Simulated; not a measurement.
Here is a calculation.

The input input.yaml:

```yaml
crystal:
  lattice:
    - [0.0, 2.9785, 2.9785]
    - [2.9785, 0.0, 2.9785]
    - [2.9785, 2.9785, 0.0]
  atoms:
    - { symbol: Eu, position: [0.0, 0.0, 0.0], spin: 7.0 }
    - { symbol: S, position: [0.5, 0.5, 0.5] }
hamiltonian:
  xc: pbe
  pseudopotentials: { kind: paw }
magnetization:
  spin_polarized: true
kpoints:
  mp_grid: { grid: [14, 14, 14] }
scf:
  occupations: { method: fermi_dirac, width: 0.05 }
output:
  forces: true
  stress: true
  eigenvalues: true
```

Potentials or basis: built-in PAW.

Run with:

```sh
$ dft run input.yaml --threads 2 --pin off --max-ram 5120MiB --backend cpu --events-out ev --progress --plain --runs-dir out
```

Problem. Estimate the absolute moment.

Solution. 7.12 μB per cell.

Problem. Estimate the site moments.

Solution. Eu +6.76; S -0.06 μB.

Problem. Estimate the band gap on the k mesh.

Solution. None (metal or under the smearing width).

Caveat: spin-orbit coupling is left out, which moves the levels of the heavy elements; a cell with one magnetic atom can't hold antiferromagnetic order, which such compounds often take; without U or exact exchange the f levels are misplaced, which can close gaps and shift moments and volumes. The state reached can hang on the start; a lower one may exist.

**Experimental background.**

From “Crystal-field mediated electronic transitions of EuS up to 35 GPa”, 2022, pmc:8786971, for a powder of EuS at 300 K: band gap 1.72 eV (optical).

Measured gap of EuS: 1.72 eV (optical; 300 K; powder; “Crystal-field mediated electronic transitions of EuS up to 35 GPa”, 2022, pmc:8786971). This calculation gives 0.00 eV (-1.72 eV). So large a miss can be the level of theory's own, or it may mean another phase, state or a wrong row. Spin-orbit coupling on Eu is left out. The value is that of PBE on a finite k mesh, which can miss the band edges, without temperature or zero-point motion. Semilocal functionals fall short of measured gaps as a rule. The run's magnetic order (collinear spin, ferromagnetic start) needn't be the measured crystal's.

Cost: the PBE single point behind this (2 atoms in its input) needed 10 s (wall time) on 2 threads of Arm Neoverse V1, with a peak memory of 0.49 GiB. The host was shared, and the program was a development build.
